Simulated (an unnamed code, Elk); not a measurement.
# CuCl: strain and displacement

```xyz
2
Lattice="1.9053 1.1000 3.0543 -1.9053 1.1000 3.0543 0.0000 -2.2000 3.0543" Properties=species:S:1:pos:R:3 pbc="T T T"
Cu    0.0000    0.0000    0.1036
Cl    0.0000    0.0000    6.9244
```

Atom numbers follow the list: Cu1, Cl2.

Structure from Materials Project entry mp-22914 (possibly hypothetical), not relaxed further.

Method: DFT, PBE, all-electron APW+lo, Dirac cores, scalar-relativistic bands (Elk 11.2.3 with local patches).

Settings: a Γ-centred 8×8×8 k mesh, Fermi–Dirac smearing of 0.0272 eV, R·Kmax = 8 on the mean sphere radius, lmax = 10, no spin polarisation; local orbitals for empty d or f shells were added to the species files; the unnamed code's LAPW agrees with Elk's plain run of this crystal within 0.15 eV in the gap (where the two part, Elk's levels and gaps are left out).

Semilocal functionals give too small gaps.

x, y and z are the Cartesian axes of the cell as listed; fractional coordinates follow a strain, and an engineering shear is twice the off-diagonal strain component.

Vzz stands for the principal value of largest size of the field-gradient tensor, whatever its axis.

Q: One change gave: Vzz in 10²¹ V/m²: Cu1 0.38 → -0.97 (η = 0.37), Cl2 -1.02 → -1.29 (η = 0.25); gap on the k mesh 0.58 → 0.56 eV. Which change was it?
A. equal xy, yz and zx engineering shear strains of -1 %
B. equal xy, yz and zx engineering shear strains of +2 %
C. equal xy, yz and zx engineering shear strains of -2 %
D. equal xy, yz and zx engineering shear strains of +3 %
E. equal xy, yz and zx engineering shear strains of -3 %

A: E. For equal xy, yz and zx engineering shear strains of -1 %: Vzz in 10²¹ V/m²: Cu1 0.38 → -0.44 (η = 0.84), Cl2 -1.02 → -1.05 (η = 0.14); gap on the k mesh 0.58 → 0.57 eV. For equal xy, yz and zx engineering shear strains of +2 %: Vzz in 10²¹ V/m²: Cu1 0.38 → -0.67 (η = 0.62), Cl2 -1.02 → -1.11 (η = 0.39); gap on the k mesh 0.58 → 0.56 eV. For equal xy, yz and zx engineering shear strains of -2 %: Vzz in 10²¹ V/m²: Cu1 0.38 → -0.70 (η = 0.40), Cl2 -1.02 → -1.14 (η = 0.22); gap on the k mesh 0.58 → 0.56 eV. For equal xy, yz and zx engineering shear strains of +3 %: Vzz in 10²¹ V/m²: Cu1 0.38 → -0.92 (η = 0.65), Cl2 -1.02 → -1.20 (η = 0.57); gap on the k mesh 0.58 → 0.56 eV.

Wall-clock times with 2 atoms in the input: unnamed code, 31 s, on one thread of Arm Neoverse N1 or Intel Xeon 6975P-C (Granite Rapids), where recorded. Some hosts were shared with other jobs. The unnamed code was a development build.
